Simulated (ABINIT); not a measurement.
The system is In2Au.

```
Au In
1.0
     0.00000    3.25100    3.25100
     3.25100    0.00000    3.25100
     3.25100    3.25100    0.00000
Au In
1 2
Direct
  0.00000 0.00000 0.00000
  0.75000 0.75000 0.75000
  0.25000 0.25000 0.25000
```

| Property | Result |
| --- | --- |
| Program | ABINIT 10.8.3 (patched build) |
| Task | relaxation of cell and atoms |
| Functional | PBEsol |
| Potentials or basis | PseudoDojo NC SR PBEsol v0.4.1 standard |
| Cutoff | 1034 eV |
| k mesh | 5 × 5 × 5 |
| Occupations | fermi-dirac, width 0.05 eV |
| Spin | no spin polarisation |

At the start: pressure 1.6 GPa; volume 22.91 Å³/atom.

Q: Where does the relaxation end?

A: Over 4 steps the energy falls by 2.6 meV/atom and the volume is 23.42 Å³/atom (+2.3 %); space group Fm-3m (No. 225, to 0.05 Å).

Step by step:
| step | energy change (eV) | largest force (eV/Å) | pressure (GPa) | volume (Å³) |
| --- | --- | --- | --- | --- |
| 1 | 0.0000 | 0.0000 | 1.58 | 68.72 |
| 2 | -0.0029 | 0.0000 | 1.25 | 69.05 |
| 3 | -0.0077 | 0.0000 | -0.08 | 70.35 |
| 4 | -0.0077 | 0.0000 | 0.00 | 70.27 |

Final structure:
```
Au In
1.0
     0.00000    3.27530    3.27530
     3.27530    0.00000    3.27530
     3.27530    3.27530    0.00000
Au In
1 2
Direct
  0.00000 0.00000 0.00000
  0.75000 0.75000 0.75000
  0.25000 0.25000 0.25000
```

The PBEsol cell relaxation behind this (3 atoms in its input) took 71 s of wall time on 4 MPI ranks of Intel Xeon 6975P-C (Granite Rapids). Command: `mpirun --bind-to none -np 4 abinit run.abi > log 2>&1`. The host was shared with other jobs, which can slow a run.
